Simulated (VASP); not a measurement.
Set up this calculation in VASP 6.6.1, as the native input.

```yaml
Task: single point
Functional: r2SCAN
Potentials_or_basis: VASP PAW PBE potentials, release 64 (Ta_pv, N)
Cutoff: 520 eV
k_mesh: 7 × 7 × 4
Occupations: gaussian, width 0.05 eV
Spin: collinear spin, random start
Starting_moments: "[-0.56, -0.1, 0.0, 0.0] μB"
Hubbard_terms: Ta d U = 6 eV
Further_INCAR_settings: ALGO = Normal; EDIFF = 1e-06
```

The structure of TaN lies in POSCAR:

```
TaN
1.0
    3.0480018400      0.0000000000      0.0000000000
   -1.5240009200      2.6396470300      0.0000000000
    0.0000000000      0.0000000000      4.9179997800
Ta N
2 2
Direct
    0.0000000000      0.0000000000      0.0000000000
    0.0000000000      0.0000000000      0.5000000000
    0.3333333333      0.6666666667      0.2500000000
    0.6666666667      0.3333333333      0.7500000000
```

The input as run:

INCAR

```
PREC     = Accurate       # precision mode
ENCUT    = 520            # plane-wave cutoff, eV
EDIFF    = 1E-6           # SCF threshold, eV
ISMEAR   = 0              # smearing method
SIGMA    = 0.05           # smearing width, eV
LREAL    = False          # projectors in reciprocal space
LASPH    = True           # aspherical terms in the spheres
NELM     = 60             # most SCF steps
ALGO     = Normal         # electronic algorithm
ISIF     = 2              # what is computed and relaxed
LWAVE    = False          # write WAVECAR
LCHARG   = False          # write CHGCAR
ISPIN    = 2              # spin polarisation
MAGMOM   = -0.56 -0.1 0 0 # initial moments
LORBIT   = 11             # projections on sites
LMAXMIX  = 4              # l up to which the mixer works
LDAU     = True           # DFT+U
LDAUTYPE = 2            
LDAUL    = 2 -1           # shell
LDAUU    = 6 0            # U, eV
LDAUJ    = 0 0          
LDAUPRINT= 1            
METAGGA  = R2SCAN         # meta-GGA
LMIXTAU  = True
```

KPOINTS

```
Automatic mesh
0
Gamma
  7 7 4
```

Potentials or basis: VASP PAW PBE potentials, release 64 (Ta_pv, N).

The run is started by

```console
$ cat potpaw_PBE.64/Ta_pv/POTCAR potpaw_PBE.64/N/POTCAR > POTCAR
$ mpirun -np 1 vasp_std > vasp.out
```

It gave:

```
Pressure                                              : 80.5 GPa
Band gap on the k mesh                                : none (metal or under the smearing width)
Net moment                                            : -0.03 μB per cell
Valence electrons inside the program's atomic spheres : Ta 9.22; N 3.90
```

Caveat: the pressure on the cell as given is tens of GPa; the PAW data sets were made with another functional, which shifts forces and pressure a little.

Wall time 7.6 min on 1 thread of AMD EPYC 7R43 64-Core Processor (Zen 3) (shared host), peak memory 0.16 GiB.
